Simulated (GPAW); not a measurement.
ZnS (Wurtzite-2H):

```
Zn S
1.0
     3.81100    0.00000    0.00000
    -1.90550    3.30042    0.00000
     0.00000    0.00000    6.23400
Zn S
2 2
Direct
  0.66667 0.33333 0.50000
  0.33333 0.66667 0.00000
  0.66667 0.33333 0.88500
  0.33333 0.66667 0.38500
```

```yaml
Program: GPAW 26.7.0
Task: relaxation of cell and atoms
Functional: PBEsol
Dispersion: D3
Potentials_or_basis: PAW data sets generated in the run's folder for this functional
Cutoff: 600 eV
Basis: pw
k_mesh: 6 × 6 × 3
Occupations: fermi-dirac, width 0.05 eV
Spin: no spin polarisation
```

At the start: pressure -3.5 GPa; volume 19.60 Å³/atom.

Problem. Where does the relaxation end?

Solution. Over 7 steps the energy falls by 14.9 meV/atom and the volume is 18.70 Å³/atom (-4.6 %); space group P6_3mc (No. 186, to 0.05 Å).

Step by step:
```tsv
step	energy change (eV)	largest force (eV/Å)	pressure (GPa)	volume (Å³)
1	0.0000	0.2995	-3.46	78.41
2	-0.0126	0.2640	-3.18	78.06
3	-0.0525	0.2062	-0.04	74.95
4	-0.0573	0.0418	-0.81	75.60
5	-0.0581	0.0425	-0.63	75.43
6	-0.0596	0.0034	0.07	74.82
7	-0.0597	0.0094	0.07	74.81
```

Final structure:
```yaml
crystal:
  lattice:
    - [3.75485, 0.00000, 0.00000]
    - [-1.87743, 3.25180, 0.00000]
    - [0.00000, 0.00000, 6.12719]
  atoms:
    - { symbol: Zn, position: [0.66667, 0.33333, 0.50473] }
    - { symbol: Zn, position: [0.33333, 0.66667, 0.00473] }
    - { symbol: S, position: [0.66667, 0.33333, 0.88028] }
    - { symbol: S, position: [0.33333, 0.66667, 0.38028] }
```

Caveat: the real-space grid changes only in steps as the cell moves.

Cost: the PBEsol+D3 cell relaxation behind this (4 atoms in its input) needed 81 s on one thread of Intel Xeon 6975P-C (Granite Rapids). The host was shared with other jobs.
